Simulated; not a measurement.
**Sr4Hf4O11: nudged elastic band, vacancy jump**

All numbers below come from DFT PBE, scalar-relativistic, plane waves, PAW. Cutoff 420 eV, Γ-centred 4×4×4 k-points, Gaussian smearing of 0.05 eV. Spin–orbit coupling is left out, which matters for the heavy elements here. No spin polarisation.

1 inner image(s), climbing immediate, force tolerance 0.05 eV/Å, at most 60 iterations, fixed cell. The cell carries a charge of +2 e on a uniform background, with no finite-size correction, so the barrier is rough in so small a cell.

Time: 11 min on 4 threads of Arm Neoverse V1, on a shared host, peak memory 2.2 GiB.

Command:
```bash
dft run input.yaml --threads 4 --pin off --max-ram 9216MiB --backend cpu --events-out ev --progress --plain --runs-dir out
```

Input:
```yaml
crystal:
  lattice:
    - [-4.1503387815, 4.1503387815, 4.1503387815]
    - [4.1503387815, -4.1503387815, 4.1503387815]
    - [4.1503387815, 4.1503387815, -4.1503387815]
  atoms:
    - { symbol: Sr, position: [0.0070409035, 0.4929590965, 0.5] }
    - { symbol: Sr, position: [0.4929590965, 0.0070409035, 0.5] }
    - { symbol: Sr, position: [0.4929590965, 0.4929590965, -0.0140818071] }
    - { symbol: Sr, position: [0.0070409035, 0.0070409035, 0.0140818071] }
    - { symbol: Hf, position: [0.5141540764, 0.5141540764, 0.5] }
    - { symbol: Hf, position: [-0.0141540764, -0.0141540764, 0.5] }
    - { symbol: Hf, position: [0.0, 0.5, 0.0] }
    - { symbol: Hf, position: [0.5, 0.0, 0.0] }
    - { symbol: O, position: [0.75, 0.75, 0.5] }
    - { symbol: O, position: [0.75, 0.25, 0.0] }
    - { symbol: O, position: [0.25, 0.75, 0.0] }
    - { symbol: O, position: [0.4687830077, 0.7127553352, 0.7439723274] }
    - { symbol: O, position: [0.0312169923, 0.2751893197, 0.7439723274] }
    - { symbol: O, position: [0.0312169923, 0.7872446648, 0.2560276726] }
    - { symbol: O, position: [0.4687830077, 0.2248106803, 0.2560276726] }
    - { symbol: O, position: [0.2248106803, 0.4687830077, 0.2560276726] }
    - { symbol: O, position: [0.7872446648, 0.0312169923, 0.2560276726] }
    - { symbol: O, position: [0.7127553352, 0.4687830077, 0.7439723274] }
    - { symbol: O, position: [0.2751893197, 0.0312169923, 0.7439723274] }
total_charge: 2
basis:
  ecutwfc: 420
kpoints:
  mp_grid: { grid: [4, 4, 4] }
hamiltonian:
  xc: pbe
scf:
  occupations: { method: gaussian, width: 0.05 }
output:
  forces: true
neb:
  images: 1
  f_tol: 0.05
  max_iterations: 60
  order_check: false
  final_atoms:
    - { symbol: Sr, position: [-0.0140817972, 0.4929591014, 0.4929591014] }
    - { symbol: Sr, position: [0.5, 0.0070408986, 0.4929591014] }
    - { symbol: Sr, position: [0.5, 0.4929591014, 0.0070408986] }
    - { symbol: Sr, position: [0.0140817972, 0.0070408986, 0.0070408986] }
    - { symbol: Hf, position: [0.5, 0.514153998, 0.514153998] }
    - { symbol: Hf, position: [0.0, 0.0, 0.5] }
    - { symbol: Hf, position: [0.0, 0.5, 0.0] }
    - { symbol: Hf, position: [0.5, -0.014153998, -0.014153998] }
    - { symbol: O, position: [0.7439722849, 0.7127553013, 0.4687830164] }
    - { symbol: O, position: [0.7439722849, 0.2751892684, 0.0312169836] }
    - { symbol: O, position: [0.2560277151, 0.7872446987, 0.0312169836] }
    - { symbol: O, position: [0.5, 0.75, 0.75] }
    - { symbol: O, position: [0.0, 0.25, 0.75] }
    - { symbol: O, position: [0.0, 0.75, 0.25] }
    - { symbol: O, position: [0.2560277151, 0.2248107316, 0.4687830164] }
    - { symbol: O, position: [0.2560277151, 0.4687830164, 0.2248107316] }
    - { symbol: O, position: [0.7439722849, 0.0312169836, 0.2751892684] }
    - { symbol: O, position: [0.7439722849, 0.4687830164, 0.7127553013] }
    - { symbol: O, position: [0.2560277151, 0.0312169836, 0.7872446987] }
  climbing: immediate
```

Output (its end):
```
...
    - { symbol: Hf, position: [0.5111360827284537, 0.5222722282605452, 0.5111361459443602] }
    - { symbol: Hf, position: [-0.015118987051048638, -0.018951680858550868, 0.49616731872108094] }
    - { symbol: Hf, position: [-0.0013468496030998867, 0.4973062908091488, -0.001346862871242277] }
    - { symbol: Hf, position: [0.496167273102716, -0.01895176433588938, -0.015119046680767162] }
    - { symbol: O, position: [0.7496055983486143, 0.7129434903408775, 0.46333789356600175] }
    - { symbol: O, position: [0.7469099971143381, 0.27302891776996974, 0.026118933870279165] }
    - { symbol: O, position: [0.2563569933400295, 0.7726063067433637, 0.01624931494766932] }
    - { symbol: O, position: [0.46333770342010216, 0.7129432863006855, 0.7496055790792842] }
    - { symbol: O, position: [0.026119117388656188, 0.27302910923393303, 0.7469099826586171] }
    - { symbol: O, position: [0.01624923429538022, 0.7726062506945914, 0.25635702152313844] }
    - { symbol: O, position: [0.3476987117751203, 0.19539733379311924, 0.34769862110189387] }
    - { symbol: O, position: [0.26414639147954094, 0.5262613263298057, 0.26414643068451893] }
    - { symbol: O, position: [0.765959923966856, 0.03191983585154948, 0.26595992282121317] }
    - { symbol: O, position: [0.7621148917800612, 0.5262613272756109, 0.7621149383478134] }
    - { symbol: O, position: [0.2659599137367189, 0.03191983463687653, 0.7659599134552134] }
```

The calculation finished and met its thresholds.

Final band:

```tsv
image	s (Å)	ΔE (eV)
0	0.000	0.000
1	1.463	0.744
2	2.926	0.000
```

Highest image over the start 0.744 eV, over the end 0.744 eV. The order of the saddle wasn't checked, and a path that keeps a symmetry can read too high.

By iteration:

```
iteration largest band force component (eV/Å) highest image (eV)
        1                                7.674               2.461
        2                                2.474               1.359
        3                                1.271               1.035
        4                                0.592               0.837
        5                                0.395               0.789
        6                                0.317               0.771
        7                                0.307               0.756
        8                                0.111               0.746
        9                                0.116               0.746
       10                                0.060               0.745
       11                                0.026               0.744
       12                                0.053               0.744
       13                                0.005               0.744
```

Images of the last band (Å, true forces in eV/Å):

```xyz
19
Lattice="-4.150 4.150 4.150 4.150 -4.150 4.150 4.150 4.150 -4.150" Properties=species:S:1:pos:R:3:forces:R:3 pbc="T T T" image=0 dE_eV=0.0000
Sr    4.092    0.058    0.000    0.001   -0.001    0.000
Sr    0.058    4.092    0.000   -0.001    0.001    0.000
Sr   -0.058   -0.058    4.150    0.001    0.001    0.000
Sr    0.058    0.058    0.000   -0.001   -0.001    0.000
Hf    2.075    2.075    2.193    0.000    0.000   -0.001
Hf    2.075    2.075   -2.193    0.000    0.000    0.001
Hf    2.075   -2.075    2.075    0.000    0.000    0.000
Hf   -2.075    2.075    2.075    0.000    0.000    0.000
O     2.075    2.075    4.150    0.000    0.000    0.000
O    -2.075    2.075    4.150    0.000    0.000    0.000
O     2.075   -2.075    4.150    0.000    0.000    0.000
O     4.100    2.075    1.816    0.000    0.000    0.000
O     4.100    2.075   -1.816    0.000    0.000    0.000
O     4.200   -2.075    2.334    0.000    0.000    0.000
O     0.050    2.075    1.816    0.000    0.000    0.000
O     2.075    0.050    1.816    0.000    0.000    0.000
O    -2.075    4.200    2.334    0.000    0.000    0.000
O     2.075    4.100    1.816    0.000    0.000    0.000
O     2.075    4.100   -1.816    0.000    0.000    0.000
19
Lattice="-4.150 4.150 4.150 4.150 -4.150 4.150 4.150 4.150 -4.150" Properties=species:S:1:pos:R:3:forces:R:3 pbc="T T T" image=1 dE_eV=0.7438
Sr    4.117    0.000   -0.033    0.000    0.000    0.000
Sr   -0.092    4.018   -0.092   -0.001   -0.001    0.000
Sr   -0.033    0.000    4.117    0.000    0.000    0.000
Sr   -0.092    0.132   -0.092   -0.001    0.001    0.000
Hf    2.168    2.075    2.168    0.005    0.000    0.005
Hf    2.043    2.075   -2.201    0.000    0.000   -0.002
Hf    2.064   -2.075    2.064   -0.004    0.000   -0.004
Hf   -2.201    2.075    2.043   -0.002    0.000    0.000
O     1.771    2.075    4.147   -0.003    0.000    0.002
O    -1.858    2.075    4.125    0.003    0.000    0.001
O     2.210   -2.075    4.203    0.004    0.000    0.002
O     4.147    2.075    1.771    0.002    0.000   -0.003
O     4.125    2.075   -1.858    0.001    0.000    0.003
O     4.203   -2.075    2.210    0.002    0.000    0.004
O     0.811    2.075    0.811   -0.002    0.000   -0.002
O     2.184    0.008    2.184   -0.002   -0.003   -0.002
O    -1.943    4.150    2.208   -0.001    0.000   -0.001
O     2.184    4.142    2.184   -0.002    0.003   -0.002
O     2.208    4.150   -1.943   -0.001    0.000   -0.001
19
Lattice="-4.150 4.150 4.150 4.150 -4.150 4.150 4.150 4.150 -4.150" Properties=species:S:1:pos:R:3:forces:R:3 pbc="T T T" image=2 dE_eV=0.0000
Sr    4.150   -0.058   -0.058    0.000    0.001    0.001
Sr    0.000    4.092    0.058    0.000    0.001   -0.001
Sr    0.000    0.058    4.092    0.000   -0.001    0.001
Sr    0.000    0.058    0.058    0.000   -0.001   -0.001
Hf    2.193    2.075    2.075   -0.001    0.000    0.000
Hf    2.075    2.075   -2.075    0.000    0.000    0.000
Hf    2.075   -2.075    2.075    0.000    0.000    0.000
Hf   -2.193    2.075    2.075    0.001    0.000    0.000
O     1.816    2.075    4.100    0.000    0.000    0.000
O    -1.816    2.075    4.100    0.000    0.000    0.000
O     2.334   -2.075    4.200    0.000    0.000    0.000
O     4.150    2.075    2.075    0.000    0.000    0.000
O     4.150    2.075   -2.075    0.000    0.000    0.000
O     4.150   -2.075    2.075    0.000    0.000    0.000
O     1.816    2.075    0.050    0.000    0.000    0.000
O     1.816    0.050    2.075    0.000    0.000    0.000
O    -1.816    4.100    2.075    0.000    0.000    0.000
O     1.816    4.100    2.075    0.000    0.000    0.000
O     2.334    4.200   -2.075    0.000    0.000    0.000
```